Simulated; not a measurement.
**CaTl, a database entry at a rescaled volume**

```
CELL_PARAMETERS angstrom
3.87273 0.00000 0.00000
0.00000 3.87273 0.00000
0.00000 0.00000 3.87273
ATOMIC_POSITIONS crystal
Ca 0.00000 0.00000 0.00000
Tl 0.50000 0.50000 0.50000
```

Single point with PBE, no spin polarisation. Cutoff 420 eV, PAW datasets, 9×9×9 Γ-centred k mesh, gaussian filling (width 0.1316 eV).

Q: Give the Bader charges.

A: Bader charges in e: Ca +1.25, Tl -1.25. In the mean Ca gives up most and Tl takes most.

Q: What is the formation energy?

A: -0.44 eV an atom against the elements' usual phases (free molecules for gases, crystals otherwise, with no correction for O₂ or N₂), so it is bound against them; other compounds may still compete. Relaxing would lower it.

Q: Are the atoms at rest?

A: The forces vanish by the symmetry of the sites.

Q: Is there a gap?

A: It is a metal, with about 1.1 states/eV a cell as the mean within 0.25 eV of the Fermi level, mostly Tl p (74 %).

Origin: a database entry at a rescaled volume.

Run time: the run behind this (2 atoms in its input) took 7.4 s on one thread (processor not recorded). The program was a development build.
